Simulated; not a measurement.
# Calculated gradients around a point defect for Si3N4 with Si replacing N

Defect: Si replacing N, cell charge -1, 42 atoms; a supercell of Si3N4 (space group P6_3) built from a COD entry, with the ions relaxed around the defect (PBE).

```
Si N
1.0
     7.59500    0.00000    0.00000
    -3.79750    6.57746    0.00000
     0.00000    0.00000    8.70690
Si N
19 23
Direct
  0.71360 0.14592 0.10854
  0.77099 0.17032 0.44150
  0.77097 0.17030 0.77559
  0.59568 0.76186 0.27628
  0.58952 0.76439 0.60854
  0.59566 0.76183 0.94078
  0.83941 0.58790 0.10851
  0.83045 0.60058 0.44367
  0.83043 0.60057 0.77342
  0.23457 0.82489 0.27835
  0.23688 0.82563 0.60854
  0.23457 0.82489 0.93870
  0.38727 0.22680 0.10855
  0.41767 0.23181 0.44340
  0.41767 0.23182 0.77371
  0.18548 0.40797 0.29339
  0.17948 0.39936 0.60856
  0.18546 0.40795 0.92371
  0.00747 0.39926 0.10855
  0.03132 0.31696 0.45169
  0.03130 0.31691 0.76542
  0.68437 0.01805 0.28070
  0.69703 0.02577 0.60854
  0.68436 0.01803 0.93638
  0.66952 0.69451 0.10854
  0.66417 0.69195 0.44513
  0.66410 0.69188 0.77194
  0.97222 0.70423 0.28332
  0.97501 0.67627 0.60854
  0.97220 0.70425 0.93376
  0.30817 0.96673 0.10855
  0.31035 0.97197 0.44443
  0.31032 0.97198 0.77263
  0.32576 0.28947 0.28196
  0.34367 0.30313 0.60856
  0.32573 0.28944 0.93516
  0.33986 0.66967 0.92720
  0.33988 0.66968 0.28989
  0.32993 0.66020 0.60853
  0.64034 0.33002 0.10855
  0.67859 0.33744 0.44047
  0.67859 0.33742 0.77662
```

Atoms are numbered from 1 in the order listed; like atoms form one site, named after its first atom.

The defect sits at fractional position (0.0075, 0.3993, 0.1085).

Method: Kohn–Sham DFT, PBE, plane waves and PAW, scalar-relativistic, 420 eV cutoff, Γ-centred 3×3×2 k-points, Fermi–Dirac smearing 0.01 eV, cell charge -1.

Conventions: |V_zz| ≥ |V_yy| ≥ |V_xx|, η = (V_xx − V_yy)/V_zz, C_Q = eQV_zz/h.

Moments used: Q(14N) = 20.44 mb. A dash for C_Q marks nuclei without such a moment.

The last gradient column comes from a run on the pure host: its own cell of 14 atoms at the same lattice, PBE, 4×4×10 k-points, ions relaxed with PBE. Small differences can come from the two k-meshes. Its pressure is 6 GPa.

Task: What gradients do the nuclei at and around the defect feel?

Result: The run is not spin-polarised.

```csv
site,atoms alike,distance (Å),V_zz (10²¹ V/m²),η,C_Q (MHz),V_zz (η) in the pure host
Si19,1,0.00,-1.22,0.79,–,N -4.90 (0.07)
Si18,1,2.08,-4.36,0.26,–,0.99 (0.42)
Si16,1,2.08,-4.36,0.26,–,0.99 (0.42)
Si1,1,2.10,-2.60,0.01,–,0.99 (0.42)
Si7,1,2.35,-0.78,0.80,–,0.99 (0.42)
N40,1,2.57,3.55,0.96,1.76,-4.83 (0.00)
N37,1,2.81,-4.79,0.42,-2.37,-4.83 (0.00)
N38,1,2.81,-4.79,0.42,-2.37,-4.83 (0.00)
N28,1,2.89,-4.79,0.17,-2.37,-4.90 (0.07)
N35,1,5.28,-5.01,0.00,-2.48,-4.90 (0.07)
Si5,1,5.82,0.77,0.79,–,0.99 (0.42)
```

The nearest sites are listed, then the nearest (where missing) and the farthest of each element: 11 of 42 sites, with |V_zz| up to 5.13 on the others.

Against the pure host, among the host's own atoms, the gradient tensor moves most on Si18 at 2.08 Å, by 4.62 along its most changed direction (V_zz from 0.99 to -4.36, now along another axis); on Si5, the farthest listed (5.82 Å), it moves by 0.24. On Si18, Si16 and N40 the largest value lies along another axis than in the host, so the two V_zz can't be compared directly. On Si1 and Si7 the defect's part outweighs the host's, and V_zz turns sign along the same axis.

The antisite atom has 4 Si at 2.08–2.35 Å. It stands 0.7 Å off the host's site.

The defect repeats with the cell of 42 atoms, so it feels its images. N35 and Si5 lie about as near to a second image as to the first, so V_zz and η there (zeros too) aren't those beside a lone defect. A uniform background compensates the cell's charge. The cell keeps the host's lattice, and with the defect in it the PBE pressure is 15 GPa (in a charged cell this depends on the convention for the mean potential). Where η is near 1 the sign of V_zz means little.

The relaxation (15 steps) took 14 min of wall time (14 min of CPU time) and 1.2 GiB at its peak, on 1 thread of Intel Xeon Platinum 8259CL CPU @ 2.50GHz (Skylake/Cascade Lake) (x86_64; 32 cores open to the job, memory cap 3.0 GiB, no GPU), a shared host with a load of 0.7 a core.
